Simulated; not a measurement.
Level of theory: DFT PBE, scalar-relativistic, plane waves, PAW. All cells share a 420 eV cutoff and Γ-centred k meshes spaced at most about 0.3 Å⁻¹ (about 0.25 or finer for metals, 2π included). No spin polarisation.

All energies are static (0 K, no zero-point motion).

Two forms of TePtSe were relaxed alike.

A.

Space group P4/nmm:1 (No. 129). a = 3.881 Å, b = 3.881 Å, c = 9.162 Å, α = 90.00°, β = 90.00°, γ = 90.00°
```tsv
atom	site	symmetry	x	y	z
Te	2c	4mm	0.0000	0.5000	0.7797
Pt	2a	-4m2	0.0000	0.0000	0.0000
Se	2c	4mm	0.0000	0.5000	0.3584
```

B.

Space group P4/nmm:1 (No. 129). a = 4.002 Å, b = 4.002 Å, c = 8.741 Å, α = 90.00°, β = 90.00°, γ = 90.00°
```csv
atom,site,symmetry,x,y,z
Te,2c,4mm,0.5000,0.0000,0.9495
Pt,2c,4mm,0.0000,0.5000,0.3468
Se,2c,4mm,0.0000,0.5000,0.6291
```

Question: Which form is favoured at zero pressure, and by what margin per atom?

Answer: B is lower, by 135 meV/atom. A has space group P4/nmm (No. 129), 23.0 Å³/atom and no gap on its mesh; B has space group P4/nmm (No. 129), 23.3 Å³/atom and no gap. Counting Se or Te atoms around Pt (for each partner element, those within 1.25 times its shortest distance or 1.15 times the sum of covalent radii, where it is the nearest in units of that sum or under 1.3; a plus sign parts groups by distance over the sum of covalent radii), A has Pt 4 and B has Pt 2+4. B holds Te–Te nets (shortest 2.96 Å); in A the shortest Te–Te distance is 3.88 Å. Both come from invented guesses. The lowest form computed isn't among them: it has space group P3m1 (No. 156), 23.6 Å³/atom, is reached from a Materials Project cell and lies 0.33 eV/atom below the best shown.

Weakly bound directions are ill-defined at this level, which has no dispersion term (P4/nmm at 23.0 Å³/atom), and this can change margins and order among such cells. These runs have no spin–orbit coupling, which can matter for Pt and Te. Cells relaxed within their symmetry can be saddle points. Some types were kept out of the candidates beforehand, so the set may lack a known form.
